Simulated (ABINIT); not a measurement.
# LiO (P1) in ABINIT: a series of runs

One crystal, LiO, is run at these levels: PBE, revPBE; tasks: single point.

Program: ABINIT 10.8.3 (patched build). These are calculated values, not measurements. Logs are shortened: lines on timing, memory, paths and dates and some standing lists are left out, and cuts for length are marked. The log counts tension as positive stress, the text compression.

### 1 The cell of the first run

The typed cell holds 4 atoms: a = 2.549 Å, b = 2.501 Å, c = 5.130 Å, α = 90.47°, β = 89.57°, γ = 90.18°.

The cell comes from a database or a generator and needn't be the stable form of this composition.

### 2 Single point, PBE (cell strained at random)

Contents of run.abi:

```
# Pseudopotentials
pp_dirpath "./"
pseudos "Li.upf, O.upf"

# Structure
acell 3*1.0 Angstrom
rprim
     2.5488510000    -0.0038880000     0.0095470000
    -0.0038880000     2.5009260000    -0.0104180000
     0.0190940000    -0.0208350000     5.1302210000
ntypat 2
znucl 3 8
natom 4
typat 1 1 2 2
xcart
     2.3453550570     2.3304003174     2.4578971529
     2.3689963473     2.4794173110     7.3275533436
     0.1009846296     4.6437447989     9.6102619149
     0.0694586478     4.6188548019     4.8000489258
chkprim 0
chksymtnons 0
tolsym 1.0e-6

# Plane-wave basis
ecut 35.0

# k points
kptopt 1
ngkpt 8 8 4
nshiftk 1
shiftk 0.0 0.0 0.0

# Exchange and correlation
ixc 11

# Bands and occupations
nband 13
occopt 3
tsmear 0.05 eV

# SCF cycle
nstep 100
tolvrs 1.0e-10

# Output
iomode 3
prtwf 0
prtden 0
prteig 0
prtebands 0
enunit 2
```

Potentials or basis: PseudoDojo NC SR PBE v0.4.1 standard.

On the command line:

```sh
> abinit run.abi > log 2>&1
```

run.abo:

```text
.Version 10.8.3 of ABINIT
 Symmetries : space group P1 (#  1); Bravais aP (primitive triclinic)
================================================================================
 Values of the parameters that define the memory need of the present run
     intxc =       0    ionmov =       0      iscf =       7    lmnmax =       5
     lnmax =       5     mgfft =      54  mpssoang =       3    mqgrid =    3001
     natom =       4  nloc_mem =       1    nspden =       1   nspinor =       1
    nsppol =       1      nsym =       1    n1xccc =    2501    ntypat =       2
    occopt =       3   xclevel =       2
       mpw =        2205          nfft =       39366          nkpt =         132
================================================================================
================================================================================

--------------------------------------------------------------------------------
------------- Echo of variables that govern the present computation ------------
--------------------------------------------------------------------------------
 -outvars: echo values of preprocessed input variables --------
            acell      1.8897261259E+00  1.8897261259E+00  1.8897261259E+00 Bohr
              amu      6.94100000E+00  1.59994000E+01
          chkprim           0
      chksymtnons           0
             ecut      3.50000000E+01 Hartree
           enunit           2
                       outvar_i_n : Printing only first  50 k-points.
              ixc          11
                       outvar_i_n : Printing only first  50 k-points.
         kptrlatt        8    0    0      0    8    0      0    0    4
          kptrlen      3.78088953E+01
            natom           4
            nband          13
            ngfft          27      27      54
             nkpt         132
            nstep         100
             nsym           1
           ntypat           2
                       prtocc : prtvol=0, do not print more k-points.
           occopt           3
           prtden           0
        prtebands           0
           prteig           0
            prtwf           0
            rprim      2.5488510000E+00 -3.8880000000E-03  9.5470000000E-03
                      -3.8880000000E-03  2.5009260000E+00 -1.0418000000E-02
                       1.9094000000E-02 -2.0835000000E-02  5.1302210000E+00
          spgroup           1
           tolsym      1.00000000E-06
           tolvrs      1.00000000E-10
           tsmear      1.83746611E-03 Hartree
            typat      1  1  2  2
                       outvars : Printing only first  50 k-points.
           xangst      1.2411084468E+00  1.2331947394E+00  1.3006631592E+00
                       1.2536188789E+00  1.3120511364E+00  3.8775742385E+00
                       5.3438764600E-02  2.4573639192E+00  5.0855315927E+00
                       3.6755933491E-02  2.4441927000E+00  2.5400765010E+00
            xcart      2.3453550570E+00  2.3304003174E+00  2.4578971529E+00
                       2.3689963473E+00  2.4794173110E+00  7.3275533436E+00
                       1.0098462960E-01  4.6437447989E+00  9.6102619149E+00
                       6.9458647800E-02  4.6188548019E+00  4.8000489258E+00
             xred      4.8578511967E-01  4.9596345967E-01  2.5363279983E-01
                       4.8698449968E-01  5.3168140964E-01  7.5600330948E-01
                       1.5036479992E-02  9.9087986934E-01  9.9327319933E-01
                       1.2193909990E-02  9.8147525933E-01  4.9709068966E-01
            znucl        3.00000    8.00000

================================================================================

 chkinp: Checking input parameters for consistency.

================================================================================
== DATASET  1 ==================================================================

--- !DatasetInfo
iteration_state: {dtset: 1, }
dimensions: {natom: 4, nkpt: 132, mband: 13, nsppol: 1, nspinor: 1, nspden: 1, mpw: 2205, }
cutoff_energies: {ecut:  35.0, pawecutdg:  -1.0, }
electrons: {nelect:   1.80000000E+01, charge:   0.00000000E+00, occopt:   3.00000000E+00, tsmear:   1.83746611E-03, }
meta: {optdriver: 0, ionmov: 0, optcell: 0, iscf: 7, paral_kgb: 0, }
...

 Exchange-correlation functional for the present dataset will be:
  GGA: Perdew-Burke-Ernzerhof functional - ixc=11
  J.P.Perdew, K.Burke, M.Ernzerhof, PRL 77, 3865 (1996)

 Real(R)+Recip(G) space primitive vectors, cartesian coordinates (Bohr,Bohr^-1):
 R(1)=  4.8166303 -0.0073473  0.0180412  G(1)=  0.2076174  0.0003196 -0.0007714
[... 59 lines left out ...]
lattice_volume:   2.2068029E+02
convergence: {deltae:  4.263E-14, res2:  1.614E-12, residm:  2.319E-04, diffor: null, }
etotal    :  -4.74615100E+01
entropy   :   0.00000000E+00
fermie    :   4.48492001E-02
cartesian_stress_tensor: # hartree/bohr^3
- [  1.76407926E-04,   1.16268972E-05,   1.00121085E-05, ]
- [  1.16268972E-05,   2.45834258E-04,  -9.40383912E-06, ]
- [  1.00121085E-05,  -9.40383912E-06,   1.59296524E-04, ]
pressure_GPa:  -5.7032E+00
xred      :
- [  4.8579E-01,   4.9596E-01,   2.5363E-01, Li]
- [  4.8698E-01,   5.3168E-01,   7.5600E-01, Li]
- [  1.5036E-02,   9.9088E-01,   9.9327E-01,  O]
- [  1.2194E-02,   9.8148E-01,   4.9709E-01,  O]
cartesian_forces: # hartree/bohr
- [  1.58205792E-03,  -1.06161497E-03,  -8.32859397E-04, ]
- [  1.92741262E-03,  -2.12172360E-03,  -2.00368239E-03, ]
- [ -1.97656816E-03,   1.57422818E-03,   3.16777025E-03, ]
- [ -1.53290238E-03,   1.60911039E-03,  -3.31228458E-04, ]
force_length_stats: {min:   2.07932402E-03, max:   4.05213331E-03, mean:   2.96893379E-03, }
...

 Integrated electronic density in atomic spheres:
 ------------------------------------------------
 Atom  Sphere_radius  Integrated_density
    1        2.00000          2.29909730
    2        2.00000          2.31388675
    3        2.00000          5.83424119
    4        2.00000          5.82321875
================================================================================

 ----iterations are completed or convergence reached----

 Mean square residual over all n,k,spin=   65.542E-08; max=  23.190E-05
 reduced coordinates (array xred) for    4 atoms
       0.485785119668      0.495963459671      0.253632799827
       0.486984499676      0.531681409645      0.756003309484
       0.015036479992      0.990879869337      0.993273199328
       0.012193909990      0.981475259331      0.497090689665
 rms dE/dt=  1.2608E-02; max dE/dt=  1.9108E-02; dE/dt below (all hartree)
    1      -0.007530180122      0.004951933894      0.007811438860
    2      -0.009180291837      0.009941563623      0.019108031077
    3       0.009557596168     -0.007452617737     -0.030741332532
    4       0.007484004576     -0.007683099005      0.003165819366

 cartesian coordinates (angstrom) at end:
    1      1.24110844679852     1.23319473941258     1.30066315917566
    2      1.25361887885314     1.31205113640949     3.87757423847861
    3      0.05343876459955     2.45736391916011     5.08553159272402
    4      0.03675593349096     2.44419269997720     2.54007650102957

 cartesian forces (hartree/bohr) at end:
    1      0.00158205792077    -0.00106161496840    -0.00083285939722
    2      0.00192741261549    -0.00212172359863    -0.00200368239372
    3     -0.00197656816011     0.00157422817603     0.00316777024865
    4     -0.00153290237616     0.00160911039100    -0.00033122845771
 frms,max,avg= 1.7800628E-03 3.1677702E-03  -1.723E-05  1.286E-05  1.703E-05 h/b

 cartesian forces (eV/Angstrom) at end:
    1      0.08135268920868    -0.05459043657597    -0.04282735215108
    2      0.09911154163578    -0.10910341412879    -0.10303349132089
    3     -0.10163922136953     0.08095006754565     0.16289329558587
    4     -0.07882500947493     0.08274378315911    -0.01703245211390
 frms,max,avg= 9.1534512E-02 1.6289330E-01  -8.861E-04  6.611E-04  8.759E-04 e/A
 length scales=  1.889726125908  1.889726125908  1.889726125908 bohr
              =  1.000000000000  1.000000000000  1.000000000000 angstroms
 Fermi (or HOMO) energy (hartree) =   0.04485   Average Vxc (hartree)=  -0.38022
 Eigenvalues (hartree) for nkpt= 132  k points:
 kpt#   1, nband= 13, wtk=  0.00391, kpt=  0.0000  0.0000  0.0000 (reduced coord)
  -1.54491   -1.54132   -0.59912   -0.57100   -0.10631    0.03481    0.03784    0.04547
   0.05784    0.06393    0.36314    0.40115    0.57817
      occupation numbers for kpt#   1
   2.00000    2.00000    2.00000    2.00000    2.00000    1.99157    1.95696    0.83391
   0.00170    0.00006    0.00000    0.00000    0.00000
 prteigrs : prtvol=0 or 1, do not print more k-points.

 Fermi (or HOMO) energy (eV) =   1.22041   Average Vxc (eV)= -10.34639
 Eigenvalues (   eV  ) for nkpt= 132  k points:
 kpt#   1, nband= 13, wtk=  0.00391, kpt=  0.0000  0.0000  0.0000 (reduced coord)
 -42.03909  -41.94132  -16.30297  -15.53770   -2.89291    0.94716    1.02956    1.23717
   1.57379    1.73968    9.88147   10.91592   15.73270
 prteigrs : prtvol=0 or 1, do not print more k-points.

--- !EnergyTerms
iteration_state     : {dtset: 1, }
comment             : Components of total free energy in Hartree
kinetic             :  3.20144766310958E+01
hartree             :  9.56364698604737E+00
xc                  : -1.16241066035785E+01
Ewald energy        : -3.26014583540039E+01
psp_core            :  1.45824535140827E+00
local_psp           : -3.22484564155622E+01
non_local_psp       : -1.40227509247001E+01
internal            : -4.74604033292934E+01
'-kT*entropy'       : -1.10663622626872E-03
total_energy        : -4.74615099655196E+01
total_energy_eV     : -1.29149347948923E+03
band_energy         : -8.66476492948905E+00
...

 Cartesian components of stress tensor (hartree/bohr^3)
  sigma(1 1)=  1.76407926E-04  sigma(3 2)= -9.40383912E-06
  sigma(2 2)=  2.45834258E-04  sigma(3 1)=  1.00121085E-05
  sigma(3 3)=  1.59296524E-04  sigma(2 1)=  1.16268972E-05

-Cartesian components of stress tensor (GPa)         [Pressure= -5.7032E+00 GPa]
- sigma(1 1)=  5.19010037E+00  sigma(3 2)= -2.76670499E-01
- sigma(2 2)=  7.23269357E+00  sigma(3 1)=  2.94566403E-01
- sigma(3 3)=  4.68666555E+00  sigma(2 1)=  3.42075126E-01

== END DATASET(S) ==============================================================
================================================================================

 -outvars: echo values of variables after computation  --------
            acell      1.8897261259E+00  1.8897261259E+00  1.8897261259E+00 Bohr
           etotal     -4.7461509966E+01
            fcart      1.5820579208E-03 -1.0616149684E-03 -8.3285939722E-04
                       1.9274126155E-03 -2.1217235986E-03 -2.0036823937E-03
                      -1.9765681601E-03  1.5742281760E-03  3.1677702486E-03
                      -1.5329023762E-03  1.6091103910E-03 -3.3122845771E-04
            rprim      2.5488510000E+00 -3.8880000000E-03  9.5470000000E-03
                      -3.8880000000E-03  2.5009260000E+00 -1.0418000000E-02
                       1.9094000000E-02 -2.0835000000E-02  5.1302210000E+00
           strten      1.7640792603E-04  2.4583425789E-04  1.5929652427E-04
                      -9.4038391232E-06  1.0012108549E-05  1.1626897206E-05
           xangst      1.2411084468E+00  1.2331947394E+00  1.3006631592E+00
                       1.2536188789E+00  1.3120511364E+00  3.8775742385E+00
                       5.3438764600E-02  2.4573639192E+00  5.0855315927E+00
                       3.6755933491E-02  2.4441927000E+00  2.5400765010E+00
             xred      4.8578511967E-01  4.9596345967E-01  2.5363279983E-01
                       4.8698449968E-01  5.3168140964E-01  7.5600330948E-01
                       1.5036479992E-02  9.9087986934E-01  9.9327319933E-01
                       1.2193909990E-02  9.8147525933E-01  4.9709068966E-01
 Calculation completed.
```

It took 2.1 min on 1 thread of Arm Neoverse V1, shared host; peak memory 0.11 GiB.

What came out:

```
Free energy                                           : -1291.4935 eV
Largest force                                         : 0.208 eV/Å
Band gap on the k mesh                                : none (metal or under the smearing width)
Valence electrons inside the program's atomic spheres : Li 2.30, 2.31; O 5.83, 5.82
```

Forces on the atoms (eV/Å):
```
Li   0.081 -0.055 -0.043
Li   0.099 -0.109 -0.103
O   -0.102  0.081  0.163
O   -0.079  0.083 -0.017
```

Caveat: the cutoff is too short for stress, so the log's stress isn't used.

### 3 Single point, revPBE (atoms moved at random)

Contents of run.abi:

```
# Pseudopotentials
pp_dirpath "./"
pseudos "Li.upf, O.upf"

# Structure
acell 4.7963535612 4.7963535612 9.5927071223
rprim
     1.0000000000     0.0000000000     0.0000000000
     0.0000000000     1.0000000000     0.0000000000
     0.0000000000     0.0000000000     1.0000000000
ntypat 2
znucl 3 8
natom 4
typat 1 1 2 2
xred
     0.5050100000     0.5198120000     0.2536350000
     0.5019910000     0.5165640000     0.7710680000
     0.0412150000     0.9596470000     0.9807170000
     0.0001090000     1.0138310000     0.4912410000
chkprim 0
chksymtnons 0
tolsym 1.0e-6

# Plane-wave basis
ecut 42.0

# k points
kptopt 1
ngkpt 8 8 4
nshiftk 1
shiftk 0.0 0.0 0.0

# Exchange and correlation
ixc 14

# Bands and occupations
nband 13
occopt 3
tsmear 0.05 eV

# SCF cycle
nstep 100
tolvrs 1.0e-10

# Output
iomode 3
prtwf 0
prtden 0
prteig 0
prtebands 0
enunit 1
```

Potentials or basis: PseudoDojo NC SR PBE v0.5 standard.

On the command line:

```sh
> abinit run.abi > log 2>&1
```

Run time: 3.2 min. Hardware: 1 thread of Arm Neoverse V1, shared host; peak memory 0.14 GiB.

Results (log left out):

```yaml
Free_energy: -1293.0765 eV
Pressure: 0.2 GPa
Largest_force: 0.634 eV/Å
Band_gap_on_the_k_mesh: none (metal or under the smearing width)
Valence_electrons_inside_the_program's_atomic_spheres: Li 2.29, 2.33; O 5.87, 5.82
```

Forces in eV/Å, atoms in the order of the input:
```
Li   0.024 -0.057  0.076
Li   0.178 -0.246 -0.486
O   -0.263  0.351  0.457
O    0.061 -0.049 -0.048
```

Stress tensor (GPa, compression positive):
```
 0.41 -0.65 -0.62
-0.65 -0.02  0.96
-0.62  0.96  0.11
```

Levels at points of the mesh, in eV from the Fermi level:
| k point | band 7 | band 8 | band 9 | band 10 | band 11 | band 12 |
| --- | --- | --- | --- | --- | --- | --- |
| (0.00, 0.00, 0.00) | -0.14 | -0.12 | 0.40 | 0.41 | 8.78 | 9.80 |
| (0.50, 0.00, 0.00) | -3.53 | 0.39 | 0.43 | 0.79 | 9.86 | 11.71 |
| (0.00, 0.50, 0.00) | -3.50 | 0.38 | 0.42 | 0.79 | 9.82 | 11.64 |
| (0.50, 0.50, 0.00) | -2.29 | -2.26 | -2.22 | 0.75 | 10.02 | 10.12 |
| (0.00, 0.00, 0.50) | 0.08 | 0.10 | 0.17 | 0.17 | 9.52 | 9.71 |
| (0.50, 0.00, 0.50) | -1.85 | -1.63 | 0.58 | 0.63 | 11.56 | 12.17 |
| (0.00, 0.50, 0.50) | -1.83 | -1.62 | 0.57 | 0.63 | 11.41 | 12.04 |
| (0.50, 0.50, 0.50) | -2.92 | -2.89 | -0.90 | -0.65 | 10.54 | 11.05 |

Caveat: the potentials were made for another functional, which shifts forces and pressure.
